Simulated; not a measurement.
Run this with the program's Python interface and show what comes out.

`eos.py`
```python
# -*- coding: utf-8 -*-
"""Equation of state of TePdSe."""

import warnings

import dft as az
import numpy as np

VECTORS = np.array([
    [3.92744, 0.0, 0.0],
    [-1.96372, 3.40126, 0.0],
    [0.0, 0.0, 5.02889],
])
SITES = [
    ("Te", [0.0, 0.0, 0.73055]),
    ("Pd", [1 / 3, 2 / 3, 0.00891]),
    ("Se", [2 / 3, 1 / 3, 0.26054]),
]


def make_crystal(cell):
    crystal = az.Crystal(lattice=az.Lattice.of(cell))
    for symbol, position in SITES:
        crystal = crystal.atom(symbol, position)
    return crystal


def main():
    warnings.simplefilter("ignore", az.DeckWarning)

    # scale the volume, keep shape and fractions
    volumes, energies, pressures = [], [], []
    for scale in np.linspace(0.9, 1.1, 9):
        cell = VECTORS * scale ** (1 / 3)
        setup = (
            make_crystal(cell).calculation()
            .functional("pbesol")
            .pseudopotentials("paw")
            .occupations(az.OccupationsMethod.GAUSSIAN, width=100 * az.meV)
            .basis(500)
            .kpoints(9, 9, 6)
            .stress()
        )
        data = setup.run(threads=1, pin="off").report
        volumes.append(abs(np.linalg.det(cell)) / len(SITES))
        energies.append(data["free_energy_ev"] / len(SITES))
        pressures.append(np.trace(data["stress_gpa"]) / 3)
        print(f"V = {volumes[-1]:8.4f} A^3/atom  F = {energies[-1]:.5f} eV/atom  P = {pressures[-1]:8.3f} GPa")

    # third-order Birch-Murnaghan: a cubic in V^(-2/3)
    x = np.array(volumes) ** (-2 / 3)
    poly = np.polynomial.Polynomial.fit(x, energies, 3).convert()
    roots = poly.deriv().roots()
    x0 = min((r.real for r in roots if abs(r.imag) < 1e-9 and poly.deriv(2)(r.real) > 0), key=lambda r: abs(r - x.mean()))
    v0 = x0 ** -1.5
    b0 = 4 / 9 * poly.deriv(2)(x0) * v0 ** (-7 / 3) * 160.21766
    b1 = 4 + 2 / 3 * x0 * poly.deriv(3)(x0) / poly.deriv(2)(x0)
    print(f"V0 = {v0:.4f} A^3/atom, B0 = {b0:.1f} GPa, dB/dP = {b1:.2f}")


if __name__ == "__main__":
    main()
```

```console
$ python eos.py
V =  20.1531 A^3/atom  F = -6411.10419 eV/atom  P =    9.278 GPa
V =  20.7130 A^3/atom  F = -6411.12976 eV/atom  P =    5.457 GPa
V =  21.2728 A^3/atom  F = -6411.14295 eV/atom  P =    2.176 GPa
V =  21.8326 A^3/atom  F = -6411.14551 eV/atom  P =   -0.640 GPa
V =  22.3924 A^3/atom  F = -6411.13895 eV/atom  P =   -3.054 GPa
V =  22.9522 A^3/atom  F = -6411.12458 eV/atom  P =   -5.120 GPa
V =  23.5120 A^3/atom  F = -6411.10352 eV/atom  P =   -6.887 GPa
V =  24.0718 A^3/atom  F = -6411.07676 eV/atom  P =   -8.392 GPa
V =  24.6316 A^3/atom  F = -6411.04514 eV/atom  P =   -9.672 GPa
V0 = 21.6970 A^3/atom, B0 = 104.7 GPa, dB/dP = 5.00
```

A third-order Birch-Murnaghan fit through the 9 points has its minimum at 21.70 Å³ an atom, 3.1 % below the typed cell, with a bulk modulus of 105 GPa and dB/dP = 5.0. From that minimum the energy rises by 41.6 meV an atom on the compressed side and 100.6 meV on the expanded side.

Notes:
- Total energies depend on the potentials; only differences at equal settings carry meaning.
- No spin polarisation was allowed.
- Shape and fractional positions are held along the curve, so the bulk modulus is an upper value where they are free to relax, by a factor of two or more in layered or hydrogen-bonded cells.
- Pressure is positive in compression.
- This cell is a computed structure, which may not be the phase found in nature.
- Hardware and time: 120 s on 1 thread of Arm Neoverse V2 (shared host), peak memory 0.49 GiB.
